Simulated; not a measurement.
**Straining MnV**

The calculation used DFT PBE, scalar-relativistic, plane waves, PAW. Settings: 420 eV cutoff, 14×14×14 k-mesh, Gaussian smearing of 0.10 eV, no spin polarisation.

The relaxed crystal:

```
Mn V
1.0
     2.87143    0.00000    0.00000
     0.00000    2.87143    0.00000
     0.00000    0.00000    2.87143
Mn V
1 1
Direct
  0.00000 0.00000 0.00000
  0.50000 0.50000 0.50000
```

Deformation: uniaxial strain along c, with the lengths of a and b and the atoms relaxed and the angles held, all within the symmetry that the strain leaves. Energies are extrapolated to zero smearing.

```
strain (%)  ΔE (meV/atom) a (Å) b (Å) c (Å)
      -3.0           16.2  2.889  2.889  2.785
      -2.0            7.1  2.883  2.883  2.814
      -1.0            1.7  2.877  2.877  2.843
      +0.0            0.0  2.871  2.871  2.871
      +1.0            1.6  2.866  2.866  2.900
      +2.0            6.4  2.861  2.861  2.929
      +3.0           14.1  2.855  2.855  2.958
```

Question: What stiffness (1/V) d²E/dε² at zero strain does a cubic fit over all points give?

Answer: A cubic fit gives (1/V) d²E/dε² = 455 GPa at zero strain (Young's modulus along this axis, angles held).

Question: How does the free axis a answer a small strain?

Answer: Between the innermost points its strain is -0.19 times the applied one.

Wall times with 2 atoms in the input, where recorded: PBE single point, 3 s; PBE cell relaxation (6 runs), 19 to 25 s each. They ran on one thread (processor not recorded). The times give a sense of scale, and aren't a controlled comparison. The program was a development build.
